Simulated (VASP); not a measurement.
A run of VASP 6.6.1 is set up as follows.

File INCAR:

```
SYSTEM = VO2
  PREC = Accurate
  ENCUT = 600
  EDIFF = 1E-7
  ISMEAR = -1
  SIGMA = 0.05
  LREAL = .FALSE.
  LASPH = .TRUE.
  NELM = 120
  ALGO = Normal
  ISIF = 3
  LWAVE = .FALSE.
  LCHARG = .FALSE.
  GGA = PE
  IBRION = 2
  NSW = 40
  EDIFFG = -0.02
  KPAR = 4
```

Contents of KPOINTS:

```
regular mesh
0
G
  6 7 6
  0 0 0
```

The input POSCAR:

```
VO2
1.0
    5.3560223591      0.0000000000      0.0000000000
    0.0000000000      4.5253920000      0.0000000000
   -2.2934670346      0.0000000000      4.8692806705
V O
4 8
Direct
    0.2389000000      0.0201900000      0.2124400000
    0.7611000000      0.5201900000      0.2875600000
    0.7611000000      0.9798100000      0.7875600000
    0.2389000000      0.4798100000      0.7124400000
    0.1043000000      0.7878000000      0.8988000000
    0.8957000000      0.2878000000      0.6012000000
    0.8957000000      0.2122000000      0.1012000000
    0.1043000000      0.7122000000      0.3988000000
    0.4058000000      0.2930000000      0.1040000000
    0.5942000000      0.7930000000      0.3960000000
    0.5942000000      0.7070000000      0.8960000000
    0.4058000000      0.2070000000      0.6040000000
```

Potentials or basis: VASP PAW PBE potentials, release 64 (V_sv, O).

Run with:

```bash
$ cat potpaw_PBE.64/V_sv/POTCAR potpaw_PBE.64/O/POTCAR > POTCAR
$ mpirun -np 4 vasp_std > vasp.out
```

(1) Predict the band gap on the k mesh.

(2) What does it give for the relaxed volume?

## Answers

(1) none (metal or under the smearing width).

(2) 9.95 Å³/atom.

Caveat: the run has no spin polarisation; semilocal functionals often make such compounds metallic where correlation or magnetic order opens a gap, which also shifts bond lengths.

The PBE cell relaxation behind this (12 atoms in its input) took 86 min of wall time on 4 MPI ranks of Intel Xeon Platinum 8175M (Skylake/Cascade Lake). The host was shared with other jobs, which can slow a run.
